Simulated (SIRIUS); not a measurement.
**CaMn2P2: single point with PBE**

**What was measured.**

“First-order transitions at the Neel temperatures of trigonal SrMn2P2 and CaMn2P2 single crystals containing corrugated-honeycomb Mn sublattices”, 2021, arxiv:2105.02394 reports, for a bulk crystal of CaMn2P2: band gap 0.088 ± 0.001 eV (from transport).

The system is CaMn2P2.

```
CELL_PARAMETERS angstrom
3.79455 0.00000 0.00000
-1.89728 3.28618 0.00000
0.00000 0.00000 6.78174
ATOMIC_POSITIONS crystal
Mn 0.66667 0.33333 0.38335
Mn 0.33333 0.66667 0.61665
Ca 0.00000 0.00000 0.00000
P 0.33333 0.66667 0.28199
P 0.66667 0.33333 0.71801
```

The cell is a database's computed one.

```
Program             : SIRIUS 7.10.0
Task                : single point
Functional          : PBE
Potentials or basis : PseudoDojo 0.4.1 PBE standard (scalar relativistic)
Cutoff              : 1307 eV
Density cutoff      : 5227 eV
k mesh              : 8 × 8 × 4
Occupations         : fermi-dirac, width 0.05 eV
Spin                : collinear spin, ferromagnetic start
Starting moments    : [4.0, 4.0, 0.0, 0.0, 0.0] μB
Libxc names         : ["XC_GGA_X_PBE", "XC_GGA_C_PBE"]
Energy tol          : 1e-08 Ha
Density tol         : 1e-06
Mixer               : anderson
Mixing beta         : 0.5
Max scf             : 100
```

```
Pressure               : 0.3 GPa
Largest force          : 0.090 eV/Å
Band gap on the k mesh : none (metal or under the smearing width)
Net moment             : 4.13 μB per cell
Absolute moment        : 4.70 μB per cell
```

Forces on the atoms (eV/Å):
```
Mn   0.000  0.000  0.013
Mn   0.000  0.000 -0.013
Ca   0.000  0.000  0.000
P    0.000  0.000 -0.090
P    0.000  0.000  0.090
```

Stress tensor (GPa, compression positive):
```
0.40 0.00 0.00
0.00 0.40 0.00
0.00 0.00 0.18
```

Wall time 21 min on 4 threads of Arm Neoverse V1 (shared host), peak memory 1.6 GiB.

Against the measured gap of CaMn2P2, 0.088 eV (from transport; “First-order transitions at the Neel temperatures of trigonal SrMn2P2 and CaMn2P2 single crystals containing corrugated-honeycomb Mn sublattices”, 2021, arxiv:2105.02394), the calculated 0.00 eV is off by -0.09 eV. The value is that of PBE on a finite k mesh, which can miss the band edges, without temperature or zero-point motion. Semilocal functionals fall short of measured gaps as a rule. The run's magnetic order (collinear spin, ferromagnetic start) needn't be the measured crystal's. The cell is a database's relaxed one, not the measured one, which moves gaps too.

Caveat: only a ferromagnetic start was run, and an antiferromagnetic order may lie lower in energy.
